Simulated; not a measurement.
**Varying the input for Sr$_{2}$CdPt$_{2}$**

All trials start from this input:

```yaml
crystal:
  lattice:
    - [-2.2798, 2.96755, 4.5937]
    - [2.2798, -2.96755, 4.5937]
    - [2.2798, 2.96755, -4.5937]
  atoms:
    - { symbol: Sr, position: [0.69995, 0.19995, 0.5] }
    - { symbol: Sr, position: [0.30005, 0.80005, 0.5] }
    - { symbol: Cd, position: [0.0, 0.0, 0.0] }
    - { symbol: Pt, position: [0.73034, 0.5, 0.23034] }
    - { symbol: Pt, position: [0.26966, 0.5, 0.76966] }
basis:
  ecutwfc: 420
kpoints:
  mp_grid: { grid: [4, 4, 4] }
hamiltonian:
  xc: pbe
scf:
  occupations: { method: gaussian, width: 0.1 }
output:
  forces: true
  stress: true
  eigenvalues: true
```

Command:

```bash
dft run input.yaml --threads 1 --pin off --max-ram 1331MiB --backend cpu --events-out ev --progress --plain --runs-dir out
```

The run converges in 9 SCF iterations on 18 irreducible k-points: pressure 1.65 GPa, largest force 0.104 eV/Å, no gap.

Settings here are deliberately varied, not converged. Each trial's input is given as a difference from the reference's; energies are extrapolated to zero smearing where there is one, and pressure is positive in compression.

Problem. Trial 1:

```diff
 basis:
-  ecutwfc: 420
+  ecutwfc: -300
 scf:
+  max_iter: 53
```

How does this run end?

Solution. The program refuses the input:

```text
Error: invalid value for `basis.ecutwfc`: must be finite and > 0; got -300 eV
```